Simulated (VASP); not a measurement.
Crystal: FeI2.

```
CELL_PARAMETERS angstrom
4.04000 0.00000 0.00000
-2.02000 3.49874 0.00000
0.00000 0.00000 6.75000
ATOMIC_POSITIONS crystal
I 0.66667 0.33333 0.75000
I 0.33333 0.66667 0.25000
Fe 0.00000 0.00000 0.00000
```

* Program: VASP 6.6.1
* Task: relaxation of cell and atoms
* Functional: PBE
* Dispersion: rVV10
* Potentials or basis: VASP PAW PBE potentials, release 64 (I, Fe)
* Cutoff: 600 eV
* k mesh: 8 × 8 × 4
* Occupations: fermi-dirac, width 0.05 eV
* Spin: collinear spin, ferromagnetic start
* Starting moments: [0.0, 0.0, 3.0] μB

At the start: pressure -2.2 GPa; volume 31.80 Å³/atom.

Q: Where does the relaxation end?

A: Over 11 steps the energy falls by 20.6 meV/atom and the volume is 31.15 Å³/atom (-2.0 %); space group P-3m1 (No. 164, to 0.05 Å); moment 4.00 μB per cell.

Step by step:
```tsv
step	energy change (eV)	largest force (eV/Å)	pressure (GPa)	volume (Å³)
1	0.0000	0.5506	-2.15	95.41
2	-0.0508	0.0828	0.48	89.64
3	-0.0514	0.1320	0.20	90.16
4	-0.0535	0.1101	0.17	90.51
5	-0.0580	0.0461	0.10	91.57
6	-0.0592	0.0721	0.02	93.72
7	-0.0599	0.0313	0.05	92.94
8	-0.0614	0.0218	-0.14	93.66
9	-0.0614	0.0306	-0.18	93.78
10	-0.0613	0.0231	0.23	93.08
11	-0.0618	0.0063	0.01	93.46
```

Final structure:
```xyz
3
Lattice="3.9762 0.0000 0.0000 -1.9881 3.4435 0.0000 0.0000 0.0000 6.8259" Properties=species:S:1:pos:R:3 pbc="T T T"
I     1.9881    1.1478    5.2067
I     0.0000    2.2957    1.6192
Fe   -1.9881    3.4435    0.0000
```

The VASP run behind this (3 atoms in its input) needed 32 min of wall time on one MPI rank of Intel Xeon Platinum 8488C (Sapphire Rapids). The command was `mpirun -np 1 vasp_std > vasp.out`. The host was shared with other jobs, which can slow a run.
